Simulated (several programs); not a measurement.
# K2Se (Fm-3m) from semi-empirical methods to plane-wave DFT

K2Se (started from an entry of an open crystallographic database), relaxed with r2SCAN in the unnamed code, was computed with several methods. The symmetry is Fm-3m (No. 225, cubic); a = 7.681 Å in the conventional setting, 37.76 Å³ an atom. Around K lie 4 Se at 3.33 Å; around Se lie 8 K at 3.33 Å. Spin-unpolarised throughout; all numbers are computed.

```yaml
crystal:
  lattice:
    - [0.00000, 3.84048, 3.84048]
    - [3.84048, 0.00000, 3.84048]
    - [3.84048, 3.84048, 0.00000]
  atoms:
    - { symbol: K, position: [0.25000, 0.25000, 0.25000] }
    - { symbol: K, position: [0.75000, 0.75000, 0.75000] }
    - { symbol: Se, position: [0.00000, 0.00000, 0.00000] }
```

Gaps and times are for a single point on this cell; volume and bulk modulus come from each method's own relaxation or energy curve at fixed shape. Times are rough, from shared hosts (Arm Neoverse N1; Arm Neoverse V2; NVIDIA H100 80GB HBM3), and each method has its own mesh and cell size. A dagger marks a closed or tiny gap in a crystal that DFT finds insulating: a failure of the method or a wrong SCF state. A star marks a curve whose lowest point is an end point. PM6 (MOPAC), PM7 (MOPAC), GFN1-xTB (tblite), GFN2-xTB (tblite) treat a cluster of cells at its zone centre, which samples few k points: where these miss a band edge, the gap comes out too large for that reason alone. Gaps from k meshes are read at a limited set of points (mesh, symmetry points, PBE's band edges), so each method's own least gap may be somewhat smaller. xTB and the PM methods were fitted mostly to molecules, and can miss a solid's gap by electronvolts. Minimal bases can be far off for gaps. Times of the plane-wave ladder aren't listed, since it ran on unlike processors and cards. G0W0 is at finite bands, cutoff and mesh. d marks a direct gap, i an indirect one (no mark: not told apart), a dash a value that wasn't computed or didn't pass its checks.

| method | kind | gap (eV) | own volume (Å³/atom) | bulk modulus (GPa) | atoms computed | processor time |
| --- | --- | --- | --- | --- | --- | --- |
| PBEsol | semilocal | – | 36.64 | – | 3 | – |
| light PBE (260 eV and a coarse mesh) | light plane-wave | 2.12 i | – | – | 3 | 0.75 s |
| PBE | semilocal | 2.15 i | 38.71 | 16 | 3 | – |
| PM6 (MOPAC) | semi-empirical | 5.80 | – | – | cluster | – |
| PM7 (MOPAC) | semi-empirical | 7.72 | – | – | cluster | – |
| GFN1-xTB (tblite) | tight binding | 0.00† | 33.33* | 14* | cluster | – |
| LDA | semilocal | 1.89 i | 34.57 | – | 3 | – |
| GFN2-xTB (tblite) | tight binding | 1.75 | – | – | cluster | – |
| r2SCAN | semilocal | 2.54 i | 37.76 | 18 | 3 | – |
| PBE/SZV (CP2K) | small basis | 0.83 i | 41.23* | 16* | 3 | – |
| PBE/DZVP (CP2K) | small basis | 2.21 i | 39.08 | 16 | 3 | – |
| G0W0@PBE (180 eV screening cutoff) | many-body | 3.70 | – | – | 3 | – |
| PBE/single zeta (GPAW) | small basis | 1.55 d | – | – | 3 | – |
| PBE+SOC | semilocal | 2.05 i | – | – | 3 | – |
| G0W0@PBE0 (180 eV screening cutoff) | many-body | 4.49 | – | – | 3 | – |
| G0W0@r2SCAN (260 eV screening cutoff) | many-body | 3.96 | – | – | 3 | – |
| G0W0@HSE06 (180 eV screening cutoff) | many-body | 4.24 | – | – | 3 | – |
| PBE0 | hybrid | 3.69 i | – | – | 3 | – |
| HSE06 | hybrid | 3.01 i | 38.10 | – | 3 | – |
| Hartree-Fock | exact exchange | 8.45 i | – | – | 3 | – |
| DDH-PBE0 | hybrid | 4.02 i | – | – | 3 | – |
| r2SCAN0 | hybrid | 3.87 i | – | – | 3 | – |
| HSE06+SOC | hybrid | 2.91 i | – | – | 3 | – |

Against HSE06 (3.01 eV) and with closed or daggered gaps left aside, the nearest gap at the points sampled is that of HSE06+SOC (-0.10 eV) and the farthest that of Hartree-Fock (+5.44 eV). HSE06 is only a yardstick of convenience, and nearness to it can be luck.

Volumes against r2SCAN's: PBEsol -3.0 %, PBE +2.5 %, LDA -8.5 %, PBE/DZVP (CP2K) +3.5 %, HSE06 +0.9 %.

Runs without a result: GLLB-SC (GPAW) (single point).

Only the rows marked +SOC include spin-orbit coupling.
